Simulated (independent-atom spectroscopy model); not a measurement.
X-ray fluorescence of InGaO₃

Material: InGaO₃, density 6.761 g/cm³ (from a cell in the Crystallography Open Database). Simulated primary fluorescence of a thick homogeneous sample (Sherman equation, xraylib cascade cross sections); no secondary enhancement or detector response. Only a fixed set of main lines is modelled (Kα, Kβ; from Sc Lℓ, Lη, Lα, Lβ1-4,6,15, Lγ1-3; from Gd Mα and Mβ, which are rough), and Siegbahn partners within 80 eV are merged at their weighted mean. Lines under 1 keV or 0.3 % are left out.

Conditions: 8.048 keV photons, incidence 60°, take-off 40° from the surface.

| energy (keV) | assignment | relative intensity | depth (μm) |
| --- | --- | --- | --- |
| 1.098 | Ga Lα1,2 | 0.47 | 0.22 |
| 2.905 | In Lℓ | 2.9 | 1.3 |
| 3.112 | In Lη | 1.2 | 1.5 |
| 3.286 | In Lα1,2 | 100.0 | 1.7 |
| 3.487 | In Lβ1 | 51.3 | 1.9 |
| 3.559 | In Lβ3,4 | 15.2 | 2.0 |
| 3.608 | In Lβ6 | 0.90 | 2.0 |
| 3.714 | In Lβ2,15 | 14.2 | 2.1 |
| 3.922 | In Lγ1 | 4.1 | 1.3 |
| 4.160 | In Lγ2,3 | 1.8 | 1.2 |

The depth is the 1/e sampling depth of each line in this geometry.

**Question.** How do the shares of the listed intensity compare with the atomic fractions?

**Answer.** In: 99.8 % of the intensity, 20.0 % of the atoms; Ga: 0.2 % of the intensity, 20.0 % of the atoms. Excitation, fluorescence yield and absorption in the matrix differ from line to line. No peak is listed for O (not excited, outside the range or under the cut).
